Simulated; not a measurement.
Runs of the program on LuH2. It takes space group Fm-3m (No. 225, cubic). The conventional cell has a = 5.033 Å, b = 5.033 Å, c = 5.033 Å, α = 90.00°, β = 90.00°, γ = 90.00°. Around Lu (site symmetry m-3m) lie 8 H at 2.18 Å. Around H (site symmetry -43m) lie 4 Lu at 2.18 Å.

```tsv
level	cutoff (eV)	gap on the mesh (eV)	pressure (GPa)	relaxed volume (Å³/atom)
revPBE	420	none	0.0	10.76
PBE	420	none	0.0	10.55
BLYP	420	none	0.0	10.86
PBEsol	420	none	0.0	(a)
r2SCAN	500	none	0.0	(b)
```

Alike in all rows: task relaxation of cell and atoms; potentials or basis built-in PAW; no spin polarisation; cell relaxed; k mesh 9 × 9 × 9; smearing fermi-dirac 0.05 eV.

Problem. Fill in the values left out.

Solution. (a) 10.16; (b) 10.38.

Caveats: the plane-wave basis is chosen anew once the cell has moved, so the energies of steps on either side of that aren't comparable; the PAW data sets come from PBE, with cores solved anew for the run's functional, which leaves a small shift of forces and pressure (some runs).

A k mesh can miss the band edges, and the runs leave out spin-orbit coupling on Lu.

A gap of «none» marks a metal or a gap under the smearing width.

Wall time of the runs with 3 atoms in the input: PBE cell relaxation, 3.2 s; revPBE cell relaxation, 3.6 s; BLYP cell relaxation, 4.2 s; PBEsol cell relaxation, 4.2 s; r2SCAN cell relaxation, 8.2 s. They ran on 2 threads of Intel Xeon Platinum 8375C (Ice Lake). This isn't a like-for-like benchmark. The hosts were shared, and the program was a development build.
